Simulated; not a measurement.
**Li2S: stiffness from a series of strains**

```xyz
3
Lattice="0.0000 2.8540 2.8540 2.8540 0.0000 2.8540 2.8540 2.8540 0.0000" Properties=species:S:1:pos:R:3 pbc="T T T"
Li    1.4270    1.4270    1.4270
Li    4.2810    4.2810    4.2810
S     0.0000    0.0000    0.0000
```

Atoms are numbered in the order listed.

The geometry is COD entry 1010874, unchecked; take it as a test cell.

Computed with an electronic-structure code, DFT, LDA, all-electron LAPW, scalar-relativistic.

Numerical set-up: a Γ-centred 7×7×7 k mesh, Fermi–Dirac smearing of 0.02 eV, basis error target 1 meV/atom, no spin polarisation.

The strain is applied along the Cartesian axes of the cell as listed (γ is the engineering shear, twice εxy = εyz = εzx). Fractional coordinates are held (clamped ions).

σ is the change of stress from the unstrained cell, whose pressure is -2.97 GPa (positive in compression); in σ tension is positive, so slopes are stress–strain coefficients at that pressure.

Only quantities that a quadratic follows smoothly over the whole series are listed; rougher ones are left out.

```tsv
γ	σxy (GPa)
-0.0200	-0.69
-0.0100	-0.33
0.0000	0.00
0.0200	0.62
```

(1) Fit the series and read off the stiffness at zero strain.

(2) One run, at γ = 0.0100, is withheld. Predict its row.

Answers

(1) Least-squares fits y = p0 + p1 x + p2 x² to the rows give σxy (GPa): p1 = 32.7, p2 = -93. So C44 (clamped ions) = 33 GPa.

(2) The fits give 0.32; the run gave 0.32.

Time and hardware: 5 timed runs behind this (inputs of 3 atoms) took 4.7 to 6.8 s of wall time each (median 5 s), on one thread of Arm Neoverse V2. Launch command: `dft run input.yaml --threads 1 --pin off --max-ram 4096MiB --backend cpu --events-out ev --progress --plain --runs-dir out`. The hosts were shared, and the program was a development build.
